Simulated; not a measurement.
Runs of the program on ZnNi. Symmetry: P4/mmm, No. 123, tetragonal system. The conventional cell has a = 2.754 Å, b = 2.754 Å, c = 3.214 Å, α = 90.00°, β = 90.00°, γ = 90.00°. Zn (site symmetry 4/mmm) has 8 Ni at 2.52 Å and 4 Zn at 2.75 Å as nearest neighbours. Around Ni (site symmetry 4/mmm) lie 8 Zn at 2.52 Å and 4 Ni at 2.75 Å.

```tsv
task	level	potentials or basis	spin	U	cell	k mesh	cutoff (eV)	smearing	driver	hubbard projectors	conventional	other keys	gap on the mesh (eV)	pressure (GPa)	moment (μB)
projected density of states	PBEsol+U	built-in PAW	collinear, ferromagnetic start	Ni d U = 2 eV	cell strained at random at fixed volume	7 × 7 × 6	420	gaussian 0.01 eV	chain	ortho-atomic (the default)	-	-	none	-9.5	0.00
projected density of states	PBEsol+D3(BJ)+U	PseudoDojo stringent	collinear, ferromagnetic start	Ni d U = 3 eV	as given	10 × 10 × 8	1415	methfessel-paxton 0.05 eV	chain	ortho-atomic (the default)	yes	-	none	-15.2	0.00
projected density of states	PBEsol+U	built-in PAW	collinear, ferromagnetic start	Ni d U = 2 eV	cell strained at random at fixed volume	7 × 7 × 6	420	gaussian 0.01 eV	-	ortho-atomic (the default)	-	-	none	-9.5	0.00
projected density of states	PBEsol+U	NC or PseudoDojo by element	collinear, ferromagnetic start	Ni d U = 3 eV	as given	10 × 10 × 8	1333	gaussian 0.1 eV	chain	all-electron-atomic	-	-	none	(a)	0.00
atomic charges	RPBE+U	as the typed override names	non-collinear, zero start, SOC	Ni d U = 3.5 eV	as given	10 × 10 × 8	700	methfessel-paxton 0.025 eV	chain	atomic	-	scf.lower_state_search = full; …	none	1.6	0.00
```

Task: Fill in the values left out.

Result: (a) -10.4.

Caveats: the magnetic or orbital state may not be the lowest; the U is typed as a test and isn't derived for this compound; the starting moments weren't kept; pairwise dispersion overbinds metals, which lowers pressure and volume (some runs); the PAW data sets come from PBE, with cores solved anew for the run's functional, which leaves a small shift of forces and pressure (some runs); the potentials were made for another functional, which shifts forces and pressure (some runs); the thresholds are loose for stress (some runs).

A gap of «none» marks a metal or a gap under the smearing width.

The runs don't all hold the same shells in valence.

Run times: 5 timed runs behind this (inputs of 2 atoms) took 18 to 82 s of wall time each (median 45 s), on 2 threads of Arm Neoverse V2. The hosts were shared, so the times are rough. The program was a development build.
